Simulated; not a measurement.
A run of the program:

The input input.yaml:

```yaml
crystal:
  lattice:
    - [-1.839, 1.839, 3.103]
    - [1.839, -1.839, 3.103]
    - [1.839, 1.839, -3.103]
  atoms:
    - { symbol: Tb, position: [0.0, 0.0, 0.0], spin: 6.0 }
    - { symbol: C, position: [0.604, 0.604, 0.0] }
    - { symbol: C, position: [0.396, 0.396, 0.0] }
kpoints:
  mp_grid: { grid: [10, 10, 10] }
  band_path:
    path:
      - [0.0, 0.0, 0.0]
      - [0.5, -0.5, 0.0]
      - [0.5, -0.5, 0.1756183578]
      - [0.3378091789, -0.3378091789, 0.3378091789]
      - [0.0, 0.0, 0.0]
      - [0.5, 0.5, -0.5]
      - [0.6621908211, 0.3378091789, -0.3378091789]
      - [0.5, 0.0, 0.0]
    npoints: 8
scf:
  occupations: { method: fermi_dirac, width: 0.05 }
hamiltonian:
  xc: lda
  pseudopotentials: { kind: all_electron, lapw: { basis_error: 0.002 } }
magnetization:
  spin_polarized: true
output:
  forces: true
  stress: true
  eigenvalues: true
```

Potentials or basis: all-electron LAPW, scalar-relativistic.

Command:

```console
$ dft run input.yaml --threads 4 --pin off --max-ram 12288MiB --backend cpu --events-out ev --progress --plain --runs-dir out
```

Hardware: 4 threads of Intel(R) Xeon(R) Platinum 8259CL CPU @ 2.50GHz (Skylake/Cascade Lake), with other jobs on the host.

How long does it take, and how much memory?

Run time: 96 s on 4 threads of Intel(R) Xeon(R) Platinum 8259CL CPU @ 2.50GHz (Skylake/Cascade Lake), with other jobs on the host, peak memory 1.2 GiB. Counts: scf iterations 17, plane waves 1333, k points 102, bands 33.
